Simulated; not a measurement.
# AlGa3N4: from supercell energies to defect levels (N vacancy)

Level of theory: DFT PBE, scalar-relativistic, plane waves, PAW. Settings: 420 eV cutoff, 2×2×2 k-mesh, shifted by half a step, Gaussian smearing of 0.01 eV, collinear spin in charge 0, +2 alone.

Host crystal, relaxed:

```
CELL_PARAMETERS angstrom
5.19359 0.00000 -0.00013
0.00000 3.19542 0.00000
-0.00389 0.00000 5.53216
ATOMIC_POSITIONS crystal
Al 0.00052 0.50000 0.66731
Ga 0.49913 0.50000 0.33519
Ga 0.49919 0.00000 0.83130
Ga 0.99981 0.00000 0.16623
N 0.11931 0.50000 0.34120
N 0.11699 0.00000 0.82531
N 0.62019 0.00000 0.16616
N 0.63246 0.50000 0.66731
```

The N vacancy was set at (0.119, 0.500, 0.341) of the host cell, in a supercell of 32 sites (367 Å³), relaxed at fixed cell in each charge q. The host's Kohn–Sham gap is 2.21 eV and its static dielectric constant 10.3 (mean). For each charge: the supercell's free energy over the neutral one with q electrons exchanged at the valence band top, F(q) − F(0) + qE_v; the image-charge term; and the term that aligns the potential far from the defect with the host's.

| q | F(q) − F(0) + qE_v (eV) | image charge (eV) | alignment (eV) |
| --- | --- | --- | --- |
| +3 | -3.252 | 2.547 | -1.103 |
| +2 | -2.570 | 1.132 | -0.636 |
| +1 | -2.330 | 0.283 | -0.264 |
| 0 | 0.000 | 0.000 | 0.000 |
| -1 | 2.017 | 0.283 | 0.193 |

Add the terms and find the levels between neighbouring charges, ε(q/q′) = [A(q′) − A(q)]/(q − q′), with and without the two corrections.

A(q): -1.808 eV for +3, -2.074 eV for +2, -2.312 eV for +1, 0.000 eV for 0, 2.493 eV for -1.
```
  level corrected (eV over E_v) uncorrected (eV)
(+3/+2)                    -0.27              0.68
(+2/+1)                    -0.24              0.24
 (+1/0)                     2.31              2.33
 (0/-1)                     2.49              2.02
```

As a check, a point charge in a simple cubic cell of this volume has q²αe²/(2εL) = 0.278 q² eV (e² = 14.40 eV Å, α = 2.837, L = 7.16 Å); the shape of the real cell and the anisotropy of ε can change it somewhat. The term grows as q², so it pushes donor levels down and acceptor levels up. The program doubts the alignment for q = +3, +2, +1, so levels beside it are uncertain by about that term.

Which of these charges is lowest with the Fermi level at the valence band top, at mid-gap and at the conduction band bottom?

The line A(q) + qE_F that lies lowest gives the charge: +1 at E_F = 0.00 eV, +1 at E_F = 1.11 eV, +1 at E_F = 2.21 eV. (+3/+2) and (+2/+1) and (+1/0) and (0/-1) fall outside this Kohn–Sham gap, so the change of charge isn't reached within it; the real gap is usually wider and may hold a localised level, while a level that comes from a carrier in the host's bands only marks the band edge and moves with it. Without the alignment that the program doubts, the level (+1/0) would lie at 2.05 eV, inside the gap, so these runs don't decide whether the defect changes charge there. Charges beyond those computed could lie lower near the band edges.

The neutral defect forms at 4.00 eV with atoms taken from and returned to the elements. What are the formation energies at those three Fermi levels, and what share of sites would hold the defect at 1200 K with E_F at mid-gap, if the host still stood at that temperature?

E_f = E_f(0) + A(q) + qE_F = 1.69, 2.79, 3.90 eV. In the dilute limit the share is exp(−E_f/k_BT) = exp(−2.793/0.1034) = 1.9×10⁻¹², leaving out degeneracy and vibrational entropy. This is the N-rich limit; a poorer supply of N lowers E_f, in a binary host by up to its heat of formation per N atom. The small cell and the narrow Kohn–Sham gap leave errors of tenths of an eV or more, which change the share by orders of magnitude.

Among the charges computed, +1 comes out lowest at all three Fermi levels, which suggests that the nitrogen vacancy acts as a donor. Removing nitrogen leaves cation dangling bonds holding three electrons. Two can pair in the symmetric combination, while the third must enter a higher state, probably near or within the Ga- and Al-derived conduction band, and is easily lost. The +1 charge keeps the pair intact; +2 and +3 break into it.

The formation energy of +1 falls as the Fermi level drops, so the vacancy would tend to compensate acceptors. Whether it could take up more than one hole per vacancy remains open. In related nitrides +3 is often found to be stable close to the valence band, and its absence here may reflect a semilocal valence band edge that lies too high. The result also applies to a single nitrogen site, with mostly Ga neighbours; a vacancy with more Al around it could bind its electrons differently.

Timing: 9 of the runs behind this needed 1.9 to 55 s of wall time each (median 12 s), on 1 to 4 threads of AMD EPYC 7B13 (Zen 3) or AMD EPYC 9R45 (Zen 5), where recorded. Among them: PBE single point (32 atoms), 6.3 s on 4 threads; PBE relaxation (5 runs, 31 atoms), 12 to 55 s each on 4 threads. Launch command of the longest: `dft run input.yaml --threads 4 --pin off --max-ram 10240MiB --backend cpu --events-out ev --progress --plain --runs-dir out`. The times give a sense of scale, and aren't a controlled comparison. Some machines were shared, so the times are rough. The program was a development build.
